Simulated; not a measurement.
# PbSe with Sr replacing Pb: field gradients at two levels of theory

Cell: a supercell of PbSe (rock salt type, Fm-3m) built from a COD entry, with the ions relaxed around the defect (PBE).

```cif
data_SrPb26Se27
_symmetry_space_group_name_H-M 'Fm-3m'
_symmetry_Int_Tables_number 225
_cell_length_a 18.3639
_cell_length_b 18.3639
_cell_length_c 18.3639
_cell_angle_alpha 90.000
_cell_angle_beta 90.000
_cell_angle_gamma 90.000
loop_
_atom_site_label
_atom_site_type_symbol
_atom_site_symmetry_multiplicity
_atom_site_Wyckoff_symbol
_atom_site_fract_x
_atom_site_fract_y
_atom_site_fract_z
Sr Sr 4 a 0.0000 0.0000 0.0000
Pb2 Pb 48 h 0.1667 0.1667 0.0000
Pb5 Pb 32 f 0.3334 0.1666 0.1666
Pb15 Pb 24 e 0.5000 0.5000 0.3337
Se28 Se 32 f 0.1667 0.1667 0.1667
Se30 Se 24 e 0.5000 0.5000 0.1671
Se32 Se 48 i 0.5000 0.3332 0.3332
Se41 Se 4 b 0.5000 0.5000 0.5000
```

One atom of each set is listed; the run and its k-mesh use a cell of 54 atoms with edges of 12.99, 12.99, 12.99 Å.

First run. All values are calculated (DFT, PBE, plane waves and PAW, scalar-relativistic, 420 eV cutoff, Γ-centred 2×2×2 k-points, Fermi–Dirac smearing 0.01 eV), not measured.

| site | V_zz (10²¹ V/m²) | η |
| --- | --- | --- |
| Sr | 0.00 | – |
| Pb2 | 0.37 | 0.25 |
| Pb15 | 2.14 | 0.00 |
| Se28 | 0.036 | 0.00 |
| Se30 | -8.30 | 0.00 |
| Se32 | 0.16 | 0.78 |

Second run. The same atoms and settings, except that the functional is r2SCAN and the cutoff is 500 eV.

(1) What does the second run give?

Answers

(1) 

```json
{"site": "Sr", "V_zz": "0.00", "η": "–", "change of V_zz": "0.00"}
{"site": "Pb2", "V_zz": "0.35", "η": "0.65", "change of V_zz": "-0.02"}
{"site": "Pb15", "V_zz": "1.92", "η": "0.00", "change of V_zz": "-0.22"}
{"site": "Se28", "V_zz": "0.023", "η": "0.00", "change of V_zz": "-0.01"}
{"site": "Se30", "V_zz": "-8.17", "η": "0.00", "change of V_zz": "+0.13"}
{"site": "Se32", "V_zz": "0.14", "η": "0.67", "change of V_zz": "-0.02"}
```

The largest change of V_zz is on Pb15, from 2.14 to 1.92. In per cent, |V_zz| changes by -10 on Pb, -2 on Se (all sites that start above 0.5). Where |V_zz| stays above 0.1, η moves most on Pb2, from 0.25 to 0.65. Other sites with |V_zz| of 0.02 or less aren't listed.

The defect repeats with the cell of 54 atoms, so it feels its images: sites between two images don't show the values beside a lone defect, and zeros or small values of η there can come from the images' arrangement. The relaxation keeps the site symmetry m-3m of the start, so the impurity can't leave its site; a start off the site could end lower. Spin–orbit coupling is left out, which by the program's warning shifts gradients at and beside heavy atoms such as Pb by some per cent, and by up to a factor of two.
For the first run: With a gap of 0.4 eV on this mesh, small gradients can still move by 0.1 × 10²¹ V/m² or more as the k-mesh gets denser.
For the second run: With a gap of 0.7 eV on this mesh, small gradients can still move by 0.1 × 10²¹ V/m² or more as the k-mesh gets denser.

Cost: of two timed runs behind this (inputs of 54 atoms), the shorter took 3.4 min of wall time and the longer 3.6 min, on 4 threads of Arm Neoverse V1. Launch command: `dft run input.yaml --threads 4 --pin off --max-ram 10240MiB --backend cpu --events-out ev --progress --plain --runs-dir out`. The hosts were shared, so the times are rough. The program was a development build.
